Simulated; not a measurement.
**EuZn2P2: relaxation of cell and atoms with SVWN5**

The system is EuZn2P2.

```xyz
5
Lattice="4.0642 0.0000 0.0000 -2.0321 3.5197 0.0000 0.0000 0.0000 6.9107" Properties=species:S:1:pos:R:3 pbc="T T T"
Eu    0.0000    0.0000    0.0000
Zn    0.0000    2.3465    4.3818
Zn    2.0321    1.1732    2.5289
P     0.0000    2.3465    1.8675
P     2.0321    1.1732    5.0432
```

The cell is a database's computed one.

```
Program             : unnamed code
Task                : relaxation of cell and atoms
Functional          : SVWN5
Potentials or basis : built-in PAW
Cutoff              : 420 eV (not typed: the program's choice for these potentials)
k mesh              : 8 × 8 × 4
Occupations         : fermi-dirac, width 0.05 eV
Spin                : collinear spin, ferromagnetic start
Starting moments    : [7.0, 0.0, 0.0, 0.0, 0.0] μB
```

The relaxed volume is 18.17 Å³/atom. The relaxed cell is a = 3.977 Å, b = 3.977 Å, c = 6.633 Å, α = 90.00°, β = 90.00°, γ = 120.00°, the space group after relaxing (to 0.05 Å) is P-3m1 (No. 164) and the energy gained by relaxing is 32.3 meV/atom. The ionic steps are 6, the pressure after relaxing is 0.0 GPa and the band gap on the k mesh is none (metal or under the smearing width). The net moment is 6.97 μB per cell. The absolute moment is 7.07 μB per cell and the site moments are Eu +6.65; Zn +0.01; P -0.01 μB.

Forces in eV/Å, atoms in the order of the input:
```
Eu   0.000  0.000  0.000
Zn   0.000  0.000 -0.002
Zn   0.000  0.000  0.002
P    0.000  0.000 -0.002
P    0.000  0.000  0.002
```

Step by step:
```tsv
step	energy change (eV)	largest force (eV/Å)	volume (Å³)
1	0.0000	0.0624	98.86
2	-0.1495	0.3635	90.70
3	-0.1642	0.0563	90.85
4	-0.1648	0.0231	90.86
5	-0.1649	0.0026	90.84
6	-0.1617	0.0022	90.84
```

Final structure:
```
Eu Zn P
1.0
     3.97671    0.00000    0.00000
    -1.98836    3.44393    0.00000
     0.00000    0.00000    6.63283
Eu Zn P
1 2 2
Direct
  0.00000 0.00000 0.00000
  0.33333 0.66667 0.63708
  0.66667 0.33333 0.36292
  0.33333 0.66667 0.26495
  0.66667 0.33333 0.73505
```

Levels at points of the mesh, in eV from the Fermi level:
Spin up:
```
             k point  band 26  band 27  band 28  band 29  band 30  band 31  band 32  band 33
  (0.00, 0.00, 0.00)    -0.24     0.09     0.32     0.32     0.73     0.82     1.48     1.51
 (0.00, 0.00, -0.50)    -0.28    -0.24    -0.06    -0.06     0.13     1.48     1.48     1.86
 (0.00, -0.50, 0.00)    -0.33    -0.33    -0.29    -0.26    -0.20     2.34     2.83     4.38
(0.00, -0.50, -0.50)    -0.33    -0.32    -0.31    -0.13    -0.06     1.33     2.11     2.57
```
Spin down:
```csv
k point,band 18,band 19,band 20,band 21,band 22,band 23,band 24,band 25,band 26,band 27
"(0.00, 0.00, 0.00)",-2.25,-2.25,-0.69,-0.69,-0.66,0.28,1.22,1.64,1.99,1.99
"(0.00, 0.00, -0.50)",-2.73,-1.67,-1.67,-1.61,-1.61,0.27,1.49,1.97,1.97,3.47
"(0.00, -0.50, 0.00)",-5.09,-3.20,-3.14,-3.13,-2.40,-0.02,2.60,2.66,3.55,3.76
"(0.00, -0.50, -0.50)",-5.96,-3.61,-3.61,-1.70,-1.50,0.07,1.10,2.37,2.57,3.61
```

Wall time 51 s on 2 threads of Arm Neoverse V2, on a shared host, peak memory 0.53 GiB.

Caveat: the plane-wave basis is chosen anew once the cell has moved, so the energies of steps on either side of that aren't comparable; spin-orbit coupling is left out, which moves the levels of the heavy elements; a cell with one magnetic atom can't hold antiferromagnetic order, which such compounds often take; without U or exact exchange the f levels are misplaced, which can close gaps and shift moments and volumes; the PAW data sets come from PBE, with cores solved anew for the run's functional, which leaves a small shift of forces and pressure. The state reached can hang on the start; a lower one may exist.
